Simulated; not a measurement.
Runs of the program on MgNi3C. Symmetry: Pm-3m, No. 221, cubic system. The conventional cell has a = 3.809 Å, b = 3.809 Å, c = 3.809 Å, α = 90.00°, β = 90.00°, γ = 90.00°. Ni (site symmetry 4/mmm) has 2 C at 1.90 Å as nearest neighbours. Mg (site symmetry m-3m) is surrounded by 12 Ni at 2.69 Å. Around C (site symmetry m-3m) lie 6 Ni at 1.90 Å.

```csv
task,level,cell,smearing,points for each segment of the path,gap on the mesh (eV),pressure (GPa),moment (μB),relaxed volume (Å³/atom)
relaxation of cell and atoms,revPBE,relaxed,fermi-dirac 0.05 eV,-,-,0.0,0.00,(a)
single point,PBE,as given,gaussian 0.012 eV,-,none,1.3,0.00,-
relaxation of cell and atoms,BLYP,relaxed,fermi-dirac 0.05 eV,-,none,0.0,0.00,11.57
band structure,BLYP,as given,fermi-dirac 0.05 eV,14,none,7.9,0.00,-
```

Alike in all rows: potentials or basis built-in PAW; spin collinear, ferromagnetic start; k mesh 7 × 7 × 7; cutoff (eV) 420.

Question: Estimate the missing entries.

Answer: (a) 11.35.

Caveats: the starting moments weren't kept; the PAW data sets come from PBE, with cores solved anew for the run's functional, which leaves a small shift of forces and pressure (some runs); the plane-wave basis is chosen anew once the cell has moved, so the energies of steps on either side of that aren't comparable (some runs).

A gap of «none» marks a metal or a gap under the smearing width.

Wall times with 5 atoms in the input: PBE single point, 2.9 s; BLYP band structure, 5.5 s; revPBE cell relaxation, 7.4 s; BLYP cell relaxation, 11 s. They ran on 2 threads of AMD EPYC 9R45 (Zen 5). The times give a sense of scale, and aren't a controlled comparison. The hosts were shared with other jobs. The program was a development build.
